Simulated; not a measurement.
MnRh:

```
Rh Mn
1.0
     3.04400    0.00000    0.00000
     0.00000    3.04400    0.00000
     0.00000    0.00000    3.04400
Rh Mn
1 1
Direct
  0.50000 0.50000 0.50000
  0.00000 0.00000 0.00000
```

Program: an electronic-structure code. Alike in all runs: potentials or basis built-in PAW; cell as given; cutoff (eV) 420. Hardware: 2 threads of Intel(R) Xeon(R) Processor @ 2.50GHz (Skylake/Cascade Lake), with other jobs on the host.

**Question.** Order these runs on this cell by their wall time, lowest first.
A. task single point; level PBE; spin collinear, ferromagnetic start; k mesh 9 × 9 × 9; smearing gaussian 0.028 eV
B. task band structure; level PBEsol; spin non-collinear, ferromagnetic start, SOC; k mesh 7 × 7 × 7; smearing fermi-dirac 0.05 eV; points for each segment of the path 14
C. task band structure; level BLYP; spin collinear, ferromagnetic start; k mesh 9 × 9 × 9; smearing fermi-dirac 0.05 eV; points for each segment of the path 14

**Answer.** A (11 s), C (21 s), B (56 s).
